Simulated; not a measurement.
**Ti$_{2}$Ga under pressure: fit and missing row**

Ti$_{2}$Ga, P6_3/mmc, a = 4.475 Å, c = 5.386 Å. The structure is a COD entry; whether it is the stable form wasn't checked. The program: PBEsol, PAW, 420 eV, Γ-centred 12×12×8 mesh on 6 atoms, Gaussian smearing 0.10 eV; no spin polarisation. Cell and atoms are relaxed at each pressure, and no other structure is tried, so the rows at high pressure may lie past a change of phase.

| V (Å³/atom) | P (GPa) |
| --- | --- |
| ? | 60.00 |
| 13.195 | 30.00 |
| 14.160 | 14.97 |
| 14.738 | 7.99 |
| 15.231 | 2.99 |
| 15.568 | 0.00 |
| 15.948 | -3.00 |

Question: Take V0 = 15.568 Å³/atom, fit the third-order Birch–Murnaghan form to the other rows, and predict the missing volume.

Answer: With the Eulerian strain f = ½[(V0/V)^(2/3) − 1] and y = P/[3f(1 + 2f)^(5/2)], the form is the line y = B0 + 1.5 B0 (B0′ − 4) f. Rows (f, y): 0.05828, 130.2; 0.03262, 130.6; 0.01860, 130.7; 0.00735, 130.7; -0.00797, 130.6. Means f = 0.02178, y = 130.56; Σ(Δf)² = 0.002553, ΣΔfΔy = -0.01636; the slope is their ratio. y = 130.7 − 6.408 f GPa, so B0 = 130.7 GPa and B0′ = 4 + 2 × (-6.408)/(3 × 130.7) = 3.97. P = 60.00 GPa is met at f = 0.09821 (y = 130.07), so V = V0 (1 + 2f)^(−3/2) = 11.896 Å³/atom. The run gave 11.888 Å³/atom, so the fit is 0.008 Å³/atom too high, a small miss on the scale of the series. The form still works here, 91 % of the fitted range beyond its end.

Run times: 7 of the runs behind this (inputs of 6 atoms) took 80 s to 4 min of wall time each (median 87 s), on one thread of Arm Neoverse V1 or Arm Neoverse V2. Among them: PBEsol cell relaxation, 4 min. Launch command: `dft run input.yaml --threads 1 --pin off --max-ram 2560MiB --backend cpu --events-out ev --progress --plain --runs-dir out`. The hosts were shared with other jobs. The program was a development build.
